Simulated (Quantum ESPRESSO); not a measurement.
Crystal: NbC (Niobocarbide).

```
Nb C
1.0
     0.00000    2.23455    2.23455
     2.23455    0.00000    2.23455
     2.23455    2.23455    0.00000
Nb C
1 1
Direct
  0.00000 0.00000 0.00000
  0.50000 0.50000 0.50000
```

```yaml
Program: Quantum ESPRESSO 7.5
Task: phonons
Functional: PBE
Potentials_or_basis: JTH 2.0 PBE
Cutoff: 490 eV
Density_cutoff: 2939 eV
k_mesh: 10 × 10 × 10
Occupations: cold, width 0.136 eV
Spin: no spin polarisation
Mixing_beta: 0.5
Most_SCF_iterations: 120
SCF_threshold: 4e-10 Ry
```

Q: Which optical modes does the crystal have at the zone centre, and which show in infrared and Raman spectra?

A: The optical modes are T1u. Infrared active: T1u. None is Raman active.

Optical modes at Γ, degenerate ones joined:
```
cm⁻¹  components  symmetry  active in
 516           3       T1u         IR
```

Caveat: before the sum rule the acoustic modes lie tens of cm⁻¹ from zero, a sign that the density grid also shifts the optical modes.

Time and hardware: the PBE phonon run behind this took 3.6 min of wall time on one thread of Arm Neoverse V1. The host was shared with other jobs, which can slow a run.
